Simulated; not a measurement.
**Property card for TaSeS**

Computed with DFT r2SCAN, scalar-relativistic, plane waves, PAW.

Cutoff 500 eV; k points 12×12×8 on the computed 3-atom cell (Γ-centred); Gaussian smearing, width 0.10 eV; no spin polarisation.

The structure is relaxed at this level of theory with its symmetry kept. Whether it is the stable form of this composition wasn't checked.

```
CELL_PARAMETERS angstrom
3.44438 0.00000 0.00000
-1.72219 2.98292 0.00000
0.00000 0.00000 6.37350
ATOMIC_POSITIONS crystal
Ta 0.00000 0.00000 0.01025
Se 0.66667 0.33333 0.74867
S 0.33333 0.66667 0.24108
```

Problem. Formation energy from the elements' standard states (uncorrected)?

Solution. -1.039 eV/atom.

Problem. Density of states at the Fermi level?

Solution. 1.61 states/eV per cell.

Problem. Löwdin character within 0.5 eV of the Fermi level?

Solution. Ta 5d 71 %, S 3p 12 %, Se 4p 12 %.

Problem. Bader charges (e)?

Solution. Ta (1 in the cell) 1.85, Se (1 in the cell) -0.83, S (1 in the cell) -1.02.

Spin-orbit coupling is left out, which matters for the bands of heavy elements. The cell holds layers, and r2SCAN describes their binding at middle range but leaves out its long-range dispersion part. Spin polarisation was left out, and a magnetic state may lie lower.

Cost: 1 run of about 3.1 core-minutes, on Arm Neoverse V2 (shared hosts).